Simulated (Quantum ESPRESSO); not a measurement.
# Si (Fd-3m) in Quantum ESPRESSO: further runs

One crystal, Si, is run at these levels: LDA, PBE; tasks: phonon dispersion.

All numbers are computed with Quantum ESPRESSO 7.5; they aren't measurements. Logs are shortened: lines on timing, memory, paths and dates and some standing lists are left out, and cuts for length are marked.

## 1. The structure

The structure is cubic, space group Fd-3m (No. 227). Conventional cell: a = 5.444 Å, b = 5.444 Å, c = 5.444 Å, α = 90.00°, β = 90.00°, γ = 90.00°. Si (site symmetry -43m) has 4 Si at 2.36 Å as nearest neighbours.

## 2. Phonon dispersion, LDA

Input file pw.in:

```
&CONTROL
  calculation = 'scf'
  prefix = 'pwscf'
  outdir = './tmp'
  pseudo_dir = './pseudo'
  tprnfor = .true.
  tstress = .true.
  disk_io = 'low'
/
&SYSTEM
  ibrav = 0
  nat = 2
  ntyp = 1
  ecutwfc = 45
  ecutrho = 360
  nbnd = 9
  occupations = 'smearing'
  smearing = 'fd'
  degauss = 0.00367493
/
&ELECTRONS
  conv_thr = 4d-10
  electron_maxstep = 120
  mixing_beta = 0.5
/
ATOMIC_SPECIES
Si    28.0850 si_lda_v1.uspp.F.UPF
CELL_PARAMETERS bohr
   0.0000000000    5.1435532945    5.1435532945
   5.1435532945    0.0000000000    5.1435532945
   5.1435532945    5.1435532945    0.0000000000
ATOMIC_POSITIONS bohr
Si     5.1435532945    5.1435532945    5.1435532945
Si     7.7153299417    7.7153299417    7.7153299417
K_POINTS automatic
6 6 6 1 1 1
```

Input file relax.in:

```
&CONTROL
  calculation = 'vc-relax'
  prefix = 'pwscf'
  outdir = './tmp'
  pseudo_dir = './pseudo'
  tprnfor = .true.
  tstress = .true.
  disk_io = 'low'
  nstep = 40
  forc_conv_thr = 0.0001
  etot_conv_thr = 1d-06
/
&SYSTEM
  ibrav = 0
  nat = 2
  ntyp = 1
  ecutwfc = 45
  ecutrho = 360
  nbnd = 9
  occupations = 'smearing'
  smearing = 'fd'
  degauss = 0.00367493
/
&ELECTRONS
  conv_thr = 4d-10
  electron_maxstep = 120
  mixing_beta = 0.5
/
&IONS
  ion_dynamics = 'bfgs'
/
&CELL
  cell_dynamics = 'bfgs'
  press = 0
  press_conv_thr = 0.2
/
ATOMIC_SPECIES
Si    28.0850 si_lda_v1.uspp.F.UPF
CELL_PARAMETERS bohr
   0.0000000000    5.1435532945    5.1435532945
   5.1435532945    0.0000000000    5.1435532945
   5.1435532945    5.1435532945    0.0000000000
ATOMIC_POSITIONS bohr
Si     5.1435532945    5.1435532945    5.1435532945
Si     7.7153299417    7.7153299417    7.7153299417
K_POINTS automatic
6 6 6 1 1 1
```

Input file scf2.in:

```
&CONTROL
  calculation = 'scf'
  prefix = 'pwscf'
  outdir = './tmp'
  pseudo_dir = './pseudo'
  tprnfor = .true.
  tstress = .true.
  disk_io = 'low'
/
&SYSTEM
  ibrav = 0
  nat = 2
  ntyp = 1
  ecutwfc = 45
  ecutrho = 360
  nbnd = 9
  occupations = 'fixed'
/
&ELECTRONS
  conv_thr = 1d-13
  electron_maxstep = 120
  mixing_beta = 0.5
  startingpot = 'file'
  startingwfc = 'file'
/
ATOMIC_SPECIES
Si    28.0850 si_lda_v1.uspp.F.UPF
CELL_PARAMETERS bohr
   0.0000000000    5.1026001163    5.1026001163
   5.1026001163    0.0000000000    5.1026001163
   5.1026001163    5.1026001163    0.0000000000
ATOMIC_POSITIONS bohr
Si     5.1026001163    5.1026001163    5.1026001163
Si     7.6539001745    7.6539001745    7.6539001745
K_POINTS automatic
6 6 6 1 1 1
```

Input file ph.in:

```
phonon_bands of Si
&INPUTPH
  prefix = 'pwscf'
  outdir = './tmp'
  tr2_ph = 1d-18
  fildyn = 'dyn'
  niter_ph = 90
  alpha_mix(1) = 0.7
  epsil = .true.
  ldisp = .true.
  nq1 = 3
  nq2 = 3
  nq3 = 3
/
```

Input file q2r.in:

```
&INPUT
  fildyn = 'dyn'
  zasr = 'crystal'
  flfrc = 'fc'
/
```

Input file matdyn.in:

```
&INPUT
  asr = 'crystal'
  flfrc = 'fc'
  flfrq = 'freq'
  q_in_cryst_coord = .true.
  flvec = ' '
/
80
 0.0000000000  0.0000000000  0.0000000000
 0.0454545455  0.0000000000  0.0454545455
 0.0909090909  0.0000000000  0.0909090909
 0.1363636364  0.0000000000  0.1363636364
 0.1818181818  0.0000000000  0.1818181818
 0.2272727273  0.0000000000  0.2272727273
 0.2727272727  0.0000000000  0.2727272727
 0.3181818182  0.0000000000  0.3181818182
 0.3636363636  0.0000000000  0.3636363636
 0.4090909091  0.0000000000  0.4090909091
 0.4545454545  0.0000000000  0.4545454545
 0.5000000000  0.0000000000  0.5000000000
 0.5000000000  0.0500000000  0.5500000000
 0.5000000000  0.1000000000  0.6000000000
 0.5000000000  0.1500000000  0.6500000000
 0.5000000000  0.2000000000  0.7000000000
 0.5000000000  0.2500000000  0.7500000000
 0.4687500000  0.2812500000  0.7500000000
 0.4375000000  0.3125000000  0.7500000000
 0.4062500000  0.3437500000  0.7500000000
 0.3750000000  0.3750000000  0.7500000000
 0.3461538462  0.3461538462  0.6923076923
 0.3173076923  0.3173076923  0.6346153846
 0.2884615385  0.2884615385  0.5769230769
 0.2596153846  0.2596153846  0.5192307692
 0.2307692308  0.2307692308  0.4615384615
 0.2019230769  0.2019230769  0.4038461538
 0.1730769231  0.1730769231  0.3461538462
 0.1442307692  0.1442307692  0.2884615385
 0.1153846154  0.1153846154  0.2307692308
 0.0865384615  0.0865384615  0.1730769231
 0.0576923077  0.0576923077  0.1153846154
 0.0288461538  0.0288461538  0.0576923077
 0.0000000000  0.0000000000  0.0000000000
 0.0454545455  0.0454545455  0.0454545455
 0.0909090909  0.0909090909  0.0909090909
 0.1363636364  0.1363636364  0.1363636364
 0.1818181818  0.1818181818  0.1818181818
 0.2272727273  0.2272727273  0.2272727273
 0.2727272727  0.2727272727  0.2727272727
 0.3181818182  0.3181818182  0.3181818182
 0.3636363636  0.3636363636  0.3636363636
 0.4090909091  0.4090909091  0.4090909091
 0.4545454545  0.4545454545  0.4545454545
 0.5000000000  0.5000000000  0.5000000000
 0.5178571429  0.4642857143  0.5178571429
 0.5357142857  0.4285714286  0.5357142857
 0.5535714286  0.3928571429  0.5535714286
 0.5714285714  0.3571428571  0.5714285714
 0.5892857143  0.3214285714  0.5892857143
 0.6071428571  0.2857142857  0.6071428571
 0.6250000000  0.2500000000  0.6250000000
 0.5937500000  0.2500000000  0.6562500000
 0.5625000000  0.2500000000  0.6875000000
 0.5312500000  0.2500000000  0.7187500000
 0.5000000000  0.2500000000  0.7500000000
 0.5000000000  0.2750000000  0.7250000000
 0.5000000000  0.3000000000  0.7000000000
 0.5000000000  0.3250000000  0.6750000000
 0.5000000000  0.3500000000  0.6500000000
 0.5000000000  0.3750000000  0.6250000000
 0.5000000000  0.4000000000  0.6000000000
 0.5000000000  0.4250000000  0.5750000000
 0.5000000000  0.4500000000  0.5500000000
 0.5000000000  0.4750000000  0.5250000000
 0.5000000000  0.5000000000  0.5000000000
 0.4861111111  0.4861111111  0.5277777778
 0.4722222222  0.4722222222  0.5555555556
 0.4583333333  0.4583333333  0.5833333333
 0.4444444444  0.4444444444  0.6111111111
 0.4305555556  0.4305555556  0.6388888889
 0.4166666667  0.4166666667  0.6666666667
 0.4027777778  0.4027777778  0.6944444444
 0.3888888889  0.3888888889  0.7222222222
 0.3750000000  0.3750000000  0.7500000000
 0.6250000000  0.2500000000  0.6250000000
 0.5937500000  0.1875000000  0.5937500000
 0.5625000000  0.1250000000  0.5625000000
 0.5312500000  0.0625000000  0.5312500000
 0.5000000000  0.0000000000  0.5000000000
```

Input file matdyn_dos.in:

```
&INPUT
  asr = 'crystal'
  flfrc = 'fc'
  dos = .true.
  fldos = 'phdos'
  nk1 = 9
  nk2 = 9
  nk3 = 9
  deltaE = 1
  flvec = ' '
  flfrq = ' '
/
```

Input file matdyn_mesh.in:

```
&INPUT
  asr = 'crystal'
  flfrc = 'fc'
  flfrq = 'mesh'
  q_in_cryst_coord = .true.
  flvec = ' '
/
512
 0.06250000  0.06250000  0.06250000
 0.06250000  0.06250000  0.18750000
 0.06250000  0.06250000  0.31250000
[... 509 further points of the even 8 x 8 x 8 mesh, shifted by half a step ...]
```

Potentials or basis: GBRV 1.5 LDA.

Started as:

```console
> OMP_NUM_THREADS=1 mpirun -n 4 pw.x -nk 4 -in pw.in > pw.out
> OMP_NUM_THREADS=1 mpirun -n 4 pw.x -nk 4 -in relax.in > relax.out
> OMP_NUM_THREADS=1 mpirun -n 4 pw.x -nk 4 -in scf2.in > scf2.out
> OMP_NUM_THREADS=1 mpirun -n 4 ph.x -nk 4 -in ph.in > ph.out
> OMP_NUM_THREADS=1 mpirun -n 1 q2r.x -in q2r.in > q2r.out
> OMP_NUM_THREADS=1 mpirun -n 1 matdyn.x -in matdyn.in > matdyn.out
> OMP_NUM_THREADS=1 mpirun -n 1 matdyn.x -in matdyn_dos.in > matdyn_dos.out
> OMP_NUM_THREADS=1 mpirun -n 1 matdyn.x -in matdyn_mesh.in > matdyn_mesh.out
```

pw.out:

```text
This program is part of the open-source Quantum ESPRESSO suite
     for quantum simulation of materials; please cite
[... 6 lines left out ...]
     using ibrav=0 with symmetry is DISCOURAGED, use correct ibrav instead

     K-points division:     npool     =       4
     Subspace diagonalization in iterative solution of the eigenvalue problem:
     a serial algorithm will be used

     G-vector sticks info
     --------------------
     sticks:   dense  smooth     PW     G-vecs:    dense   smooth      PW
     Sum        1303     649    211                31283    11017    1989

     Using Slab Decomposition

     bravais-lattice index     =            0
     lattice parameter (alat)  =       7.2741  a.u.
     unit-cell volume          =     272.1571 (a.u.)^3
     number of atoms/cell      =            2
     number of atomic types    =            1
     number of electrons       =         8.00
     number of Kohn-Sham states=            9
     kinetic-energy cutoff     =      45.0000  Ry
     charge density cutoff     =     360.0000  Ry
     scf convergence threshold =      4.0E-10
     mixing beta               =       0.5000
     number of iterations used =            8  plain     mixing
     Exchange-correlation= SLA  PZ   NOGX NOGC
                           (   1   1   0   0   0   0   0)

     celldm(1)=   7.274083  celldm(2)=   0.000000  celldm(3)=   0.000000
     celldm(4)=   0.000000  celldm(5)=   0.000000  celldm(6)=   0.000000

     crystal axes: (cart. coord. in units of alat)
               a(1) = (   0.000000   0.707107   0.707107 )
               a(2) = (   0.707107   0.000000   0.707107 )
               a(3) = (   0.707107   0.707107   0.000000 )

     reciprocal axes: (cart. coord. in units 2 pi/alat)
               b(1) = ( -0.707107  0.707107  0.707107 )
               b(2) = (  0.707107 -0.707107  0.707107 )
               b(3) = (  0.707107  0.707107 -0.707107 )

     PseudoPot. # 1 for Si read from file:
     si_lda_v1.uspp.F.UPF
     Pseudo is Ultrasoft + core correction, Zval =  4.0
     Generated by new atomic code, or converted to UPF format
     Using radial grid of  899 points,  6 beta functions with:
                l(1) =   0
                l(2) =   0
                l(3) =   1
                l(4) =   1
                l(5) =   2
                l(6) =   2
     Q(r) pseudized with  8 coefficients,  rinner =    0.900   0.900   0.900
                                                       0.900   0.900

     atomic species   valence    mass     pseudopotential
     Si                4.00    28.08500     Si( 1.00)

     48 Sym. Ops., with inversion, found (24 have fractional translation)

   Cartesian axes

     site n.     atom                  positions (alat units)
         1        Si     tau(   1) = (   0.7071068   0.7071068   0.7071068  )
         2        Si     tau(   2) = (   1.0606602   1.0606602   1.0606602  )

     number of k points=    28  Fermi-Dirac smearing, width (Ry)=  0.0037
                       cart. coord. in units 2pi/alat
        k(    1) = (   0.0589256   0.0589256   0.0589256), wk =   0.0185185
        k(    2) = (   0.1767767   0.1767767  -0.0589256), wk =   0.0555556
        k(    3) = (   0.2946278   0.2946278  -0.1767767), wk =   0.0555556
        k(    4) = (  -0.2946278  -0.2946278   0.4124790), wk =   0.0555556
        k(    5) = (  -0.1767767  -0.1767767   0.2946278), wk =   0.0555556
        k(    6) = (  -0.0589256  -0.0589256   0.1767767), wk =   0.0555556
[... 20 lines left out ...]
        k(   27) = (   0.2946278   0.2946278   0.2946278), wk =   0.0185185
        k(   28) = (  -0.2946278  -0.2946278   0.8838835), wk =   0.0555556

     Dense  grid:    31283 G-vectors     FFT dimensions: (  48,  48,  48)

     Smooth grid:    11017 G-vectors     FFT dimensions: (  32,  32,  32)

     Initial potential from superposition of free atoms

     starting charge       7.9988, renormalised to       8.0000
     Starting wfcs are    8 randomized atomic wfcs +    1 random wfcs

     Self-consistent Calculation

     iteration #  1     ecut=    45.00 Ry     beta= 0.50
     Davidson diagonalization with overlap
     ethr =  1.00E-02,  avg # of iterations =  5.4

     Threshold (ethr) on eigenvalues was too large:
     Diagonalizing with lowered threshold

     Davidson diagonalization with overlap
     ethr =  6.95E-04,  avg # of iterations =  1.5

     total energy              =     -19.26025142 Ry
     estimated scf accuracy    <       0.05742728 Ry

     iteration #  2     ecut=    45.00 Ry     beta= 0.50
     Davidson diagonalization with overlap
     ethr =  7.18E-04,  avg # of iterations =  1.2
[... 29 lines left out ...]
     total energy              =     -19.26014267 Ry
     estimated scf accuracy    <          1.9E-09 Ry

     iteration #  7     ecut=    45.00 Ry     beta= 0.50
     Davidson diagonalization with overlap
     ethr =  2.42E-11,  avg # of iterations =  3.0

     End of self-consistent calculation

          k = 0.0589 0.0589 0.0589 (  1390 PWs)   bands (ev):

    -5.8915   5.0616   5.7898   5.7898   8.4575   8.6677   8.6677   9.7408
    13.3907

          k = 0.1768 0.1768-0.0589 (  1381 PWs)   bands (ev):

    -5.4162   2.9776   4.5459   5.5821   8.5372   9.0600   9.3999  11.5039
    12.3599

          k = 0.2946 0.2946-0.1768 (  1394 PWs)   bands (ev):

    -4.3260   0.2194   4.0819   4.9469   8.0157   9.4434   9.4711  13.2518
    13.4653

          k =-0.2946-0.2946 0.4125 (  1395 PWs)   bands (ev):

    -3.6267  -0.9246   4.1486   4.5663   7.8574   9.1460   9.5876  13.6630
    14.8526

          k =-0.1768-0.1768 0.2946 (  1388 PWs)   bands (ev):
[... 6 lines left out ...]
    -5.6516   3.9884   5.1430   5.3249   8.1835   9.0669   9.5652  10.6623
    12.5005

          k = 0.2946 0.0589 0.0589 (  1376 PWs)   bands (ev):

    -5.1758   2.7907   4.3920   4.4142   7.5867   9.7163  10.5478  10.7782
    13.3544

          k = 0.4125 0.1768-0.0589 (  1389 PWs)   bands (ev):

    -4.2678   0.9586   3.0669   4.0246   7.9800   9.5901  10.4059  11.8725
    14.6983

          k =-0.1768-0.4125 0.5303 (  1390 PWs)   bands (ev):

    -3.1517  -0.7905   2.4615   3.7977   8.2223   9.7837  11.7461  12.1048
    14.0849

          k =-0.0589-0.2946 0.4125 (  1384 PWs)   bands (ev):

    -3.8736   0.2672   2.4190   4.2849   8.8274   9.4615  11.1216  11.6186
    13.8475

          k = 0.0589-0.1768 0.2946 (  1378 PWs)   bands (ev):

    -4.9508   1.9559   3.7657   4.9541   8.4763   9.3544  10.4284  10.7438
    13.1725

          k = 0.5303 0.0589 0.0589 (  1387 PWs)   bands (ev):

    -3.5589   0.1373   3.0392   3.3881   6.7399   7.7095  13.3968  13.4695
    16.8081

          k =-0.0589-0.5303 0.6482 (  1385 PWs)   bands (ev):

    -2.3659  -1.1959   2.1867   2.9731   7.3644   8.4913  12.9420  14.3940
    15.1004

          k = 0.0589-0.4125 0.5303 (  1388 PWs)   bands (ev):

    -2.7333  -0.8649   1.6978   3.5199   7.9874  10.9020  11.8837  12.5517
    13.2392

          k = 0.1768-0.2946 0.4125 (  1395 PWs)   bands (ev):

    -3.7607  -0.4212   3.3658   4.3853   8.4321   9.0710  10.4105  12.5861
    14.8392

          k =-0.6482 0.0589 0.0589 (  1382 PWs)   bands (ev):

    -2.4585  -1.2045   2.7697   3.1734   6.6199   7.1920  14.8785  14.9485
    16.6423

          k =-0.5303 0.1768-0.0589 (  1382 PWs)   bands (ev):

    -3.3901  -0.0851   2.5093   3.3146   7.5798   8.8574  11.5965  13.4072
    16.0200

          k =-0.4125 0.0589 0.0589 (  1384 PWs)   bands (ev):

    -4.4731   1.4958   3.5838   3.8092   7.0691   8.6235  11.8784  12.0929
    15.0630

          k = 0.1768 0.1768 0.1768 (  1378 PWs)   bands (ev):

    -5.1872   1.9989   5.1780   5.1780   7.8292   9.3949   9.3949  12.6277
    13.1059

          k = 0.2946 0.2946 0.0589 (  1389 PWs)   bands (ev):
[... 21 lines left out ...]
    -3.0867  -0.4739   2.0182   3.3074   9.0800   9.6150  10.5906  13.3246
    13.9043

          k =-0.0589-0.2946 0.6482 (  1391 PWs)   bands (ev):

    -2.2580  -1.2034   1.8530   2.6352   8.8743  10.1346  10.9422  12.3199
    15.0357

          k =-0.7660 0.1768 0.1768 (  1383 PWs)   bands (ev):

    -2.4675  -1.1118   1.7259   3.5474   7.0868  10.0088  12.9502  13.0986
    14.6817

          k = 0.2946 0.2946 0.2946 (  1392 PWs)   bands (ev):

    -3.9963  -0.5244   4.7922   4.7922   7.3866   9.2898   9.2898  13.5252
    15.1498

          k =-0.2946-0.2946 0.8839 (  1392 PWs)   bands (ev):

    -3.3921  -0.8238   2.9382   4.3511   8.0292   9.8979  10.2824  13.7756
    14.3189

     the Fermi energy is     6.1932 ev

!    total energy              =     -19.26014267 Ry
     estimated scf accuracy    <          2.1E-11 Ry
     smearing contrib. (-TS)   =      -0.00000083 Ry
     internal energy E=F+TS    =     -19.26014185 Ry

     The total energy is F=E-TS. E is the sum of the following terms:
     one-electron contribution =       4.98754145 Ry
     hartree contribution      =       1.12023755 Ry
     xc contribution           =      -8.61126182 Ry
     ewald contribution        =     -16.75665902 Ry

     convergence has been achieved in   7 iterations

     Forces acting on atoms (cartesian axes, Ry/au):

     atom    1 type  1   force =     0.00000000    0.00000000   -0.00000000
     atom    2 type  1   force =    -0.00000000   -0.00000000    0.00000000

     Total force =     0.000000     Total SCF correction =     0.000000

     Computing stress (Cartesian axis) and pressure

          total   stress  (Ry/bohr**3)                   (kbar)     P=      -22.01
  -0.00014964   0.00000000   0.00000000          -22.01        0.00        0.00
   0.00000000  -0.00014964   0.00000000            0.00      -22.01        0.00
   0.00000000   0.00000000  -0.00014964            0.00        0.00      -22.01

=------------------------------------------------------------------------------=
   JOB DONE.
=------------------------------------------------------------------------------=
```

It took 3.2 min on 4 MPI ranks of AMD EPYC 9R45 (Zen 5), shared host; peak memory 0.48 GiB.

What came out:

```
Free energy                             : -262.0543 eV
Relaxed volume                          : 19.69 Å³/atom
Relaxed cell                            : a = 3.819 Å, b = 3.819 Å, c = 3.819 Å, α = 60.00°, β = 60.00°, γ = 60.00°
Space group after relaxing (to 0.05 Å)  : Fd-3m (No. 227)
Pressure after relaxing                 : 0.0 GPa
Electronic dielectric tensor (diagonal) : 13.38
Born charges (mean of the diagonal)     : Si -0.01 e
Highest phonon frequency                : 514 cm⁻¹
Zero-point energy                       : 0.061 eV/atom
```

The path:
| step | energy change (eV) | largest force (eV/Å) | pressure (GPa) | volume (Å³) |
| --- | --- | --- | --- | --- |
| 1 | 0.0000 | 0.0000 | -2.20 | 40.33 |
| 2 | -0.0048 | 0.0000 | -1.20 | 39.88 |
| 3 | -0.0067 | 0.0000 | 0.05 | 39.35 |
| 4 | -0.0067 | 0.0000 | 0.00 | 39.37 |

Final structure:
```
Si
1.0
     0.00000    2.70018    2.70018
     2.70018    0.00000    2.70018
     2.70018    2.70018    0.00000
Si
2
Direct
  0.50000 0.50000 0.50000
  0.75000 0.75000 0.75000
```

Phonon frequencies in cm⁻¹ (negative: imaginary):
```
              q point              frequencies
(0.000, 0.000, 0.000)        0 0 0 514 514 514
(0.318, 0.000, 0.318)  134 134 295 468 468 477
(0.500, 0.150, 0.650)  159 159 377 377 464 464
(0.346, 0.346, 0.692)  140 210 345 376 463 482
(0.144, 0.144, 0.288)   94 122 204 490 496 500
(0.091, 0.091, 0.091)     42 42 90 510 511 511
(0.409, 0.409, 0.409)  101 101 338 434 488 488
(0.589, 0.321, 0.589)  137 202 342 385 467 483
(0.500, 0.275, 0.725)  171 189 354 368 466 471
(0.500, 0.450, 0.550)  108 121 368 402 484 487
(0.431, 0.431, 0.639)  130 183 347 391 472 485
(0.562, 0.125, 0.562)  124 147 390 396 454 463
```

Electronic dielectric tensor:
```
13.38  0.00  0.00
 0.00 13.38  0.00
 0.00  0.00 13.38
```

Born effective charge tensors (e):
atom 1, Si
```
-0.01  0.00  0.00
 0.00 -0.01  0.00
 0.00  0.00 -0.01
```
atom 2, Si
```
-0.01  0.00  0.00
 0.00 -0.01  0.00
 0.00  0.00 -0.01
```

Phonon frequencies at the corners of the path (cm⁻¹, interpolated; i marks imaginary ones):
```csv
point,frequencies
Γ,0 0 0 514 514 514
X,118 118 406 406 453 453
W,180 180 362 362 468 468
K,136 196 360 378 459 477
L,99 99 375 405 487 487
U,136 196 360 378 459 477
```

Phonon states per cell in windows of 25 cm⁻¹ (negative: imaginary):
```tsv
from (cm⁻¹)	total
0	0.00
25	0.00
50	0.03
75	0.08
100	0.38
125	0.85
150	0.36
175	0.33
200	0.05
225	0.05
250	0.07
275	0.11
300	0.18
325	0.36
350	0.12
375	0.24
400	0.30
425	0.19
450	0.79
475	1.34
500	0.13
```

Harmonic thermodynamics per atom at this volume (zero-point energy 61.3 meV, Debye temperature from the second moment 672 K):
```tsv
T (K)	free energy (meV)	entropy (k_B)	heat capacity Cv (k_B)
50	61.2	0.12	0.33
100	59.9	0.54	0.93
200	51.1	1.50	1.89
298.15	34.6	2.36	2.38
500	-18.9	3.70	2.75
800	-133.0	5.03	2.90
```

Caveat: the mesh is thin for the dielectric tensor, Born charges and intensities, which usually come out too large.

(Continued in part 2 of 2.)
